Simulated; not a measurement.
Wires are cut from relaxed bulk ScAl (Pm-3m, 19.29 Å³/atom, gap on the mesh 0.00 eV); atoms and period are relaxed, and energies count from that bulk.

The calculation used DFT PBE, scalar-relativistic, plane waves, PAW.

Cutoff 420 eV, Gaussian smearing of 0.05 eV, energies at zero smearing, symmetry of each start kept, no spin polarisation.

```json
{"start": "[001] wire, 8 host atoms a period", "atoms": "8", "k mesh": "1×1×16", "excess energy (eV per host atom)": "0.925", "line energy (eV/Å)": "2.409", "period (Å)": "3.072", "gap on the mesh (eV)": "0", "highest filled level or Fermi level under vacuum (eV)": "-"}
{"start": "[001] wire, 16 host atoms a period", "atoms": "16", "k mesh": "1×1×16", "excess energy (eV per host atom)": "0.659", "line energy (eV/Å)": "3.422", "period (Å)": "3.081", "gap on the mesh (eV)": "0", "highest filled level or Fermi level under vacuum (eV)": "3.66"}
```

Each run keeps its start's symmetry and one magnetic start, so lower states can exist.

Cost: 2 runs of about 38 core-minutes in all, on Arm Neoverse V2 (shared hosts).